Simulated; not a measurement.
**MoC: do energies and stresses tell the same story?**

Theory: DFT PBE, scalar-relativistic, plane waves, PAW.

Plane waves to 420 eV, a k mesh through Γ of 18×18×14 on the computed 2-atom cell and Gaussian smearing (0.10 eV); no spin polarisation.

Relaxed cell: P-6m2, a = 2.916 Å, b = 2.916 Å, c = 2.824 Å, α = 90.00°, β = 90.00°, γ = 120.00°, 2 atoms in the primitive cell. Whether it is the stable form of this composition wasn't checked.

Energies at zero smearing and pressures from the stress tensor, at volumes with shape and atoms relaxed:
```csv
V (Å³/atom),E − E(first) (meV/atom),P (GPa)
9.153,0.00,57.97
9.465,-94.76,39.87
9.777,-156.93,24.43
10.089,-191.31,11.25
10.401,-201.96,0.01
10.713,-192.37,-9.58
11.025,-165.53,-17.75
11.441,-107.26,-26.78
```

Task: Check P = −dE/dV between neighbouring volumes, and get the bulk modulus from the pressures alone.

Result: With 1 eV/Å³ = 160.2 GPa:
| middle V (Å³/atom) | −ΔE/ΔV (GPa) | mean P (GPa) |
| --- | --- | --- |
| 9.309 | 48.654 | 48.918 |
| 9.621 | 31.926 | 32.147 |
| 9.933 | 17.652 | 17.840 |
| 10.245 | 5.469 | 5.631 |
| 10.557 | -4.924 | -4.787 |
| 10.869 | -13.785 | -13.669 |
| 11.233 | -22.437 | -22.270 |

The two differ by 0.26 GPa at most. The mean of two end pressures misses the average over a step by about ΔV² P″/12, up to 0.24 GPa here; with that taken off 0.03 GPa remains. The stress is the derivative of the free energy, not of the energy at zero smearing, and with free energies 0.01 GPa remains. Around V = 10.401 Å³/atom, the two neighbours give B = −V ΔP/ΔV = 10.401 × 20.83 / 0.624 = 347.2 GPa, against B0 = 345.1 GPa from the Birch–Murnaghan fit of the energies.

Wall-clock times with 2 atoms in the input, where recorded: PBE cell relaxation, 55 s; PBE single point, 58 s; PBE fixed-volume relaxation (7 runs), 61 to 70 s each. They ran on one thread (processor not recorded). This isn't a like-for-like benchmark. The program was a development build.
